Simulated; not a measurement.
Crystal: InTe.

```
Te In
1.0
     0.00000    3.08000    3.08000
     3.08000    0.00000    3.08000
     3.08000    3.08000    0.00000
Te In
1 1
Direct
  0.50000 0.50000 0.50000
  0.00000 0.00000 0.00000
```

Base run:

| Item | Value |
| --- | --- |
| Program | unnamed code |
| Functional | PBE |
| Potentials or basis | all-electron LAPW, scalar-relativistic |
| Cutoff | 199 eV (chosen from the basis error) |
| Basis error allowed | 0.001 eV/atom |
| k mesh | 8 × 8 × 8 |
| Occupations | fermi-dirac, width 0.05 eV |
| Spin | no spin polarisation |

Its results: pressure 3.0 GPa.

After a change of settings the same cell gave: pressure 0.2 GPa. Which change was it?
A. occupations from fermi-dirac, width 0.05 eV to gaussian, width 0.025 eV
B. functional from PBE to PBEsol
C. functional from PBE to r2SCAN

B.

PBEsol binds more tightly than PBE, so the same cell stands under less pressure.

Time and hardware: 7 timed runs behind this (inputs of 2 atoms) needed 6.7 to 14 s of wall time each (median 11 s), on one thread of Intel Xeon Platinum 8259CL (Skylake/Cascade Lake) or Intel Xeon Platinum 8375C (Ice Lake). The hosts were shared, and the program was a development build.
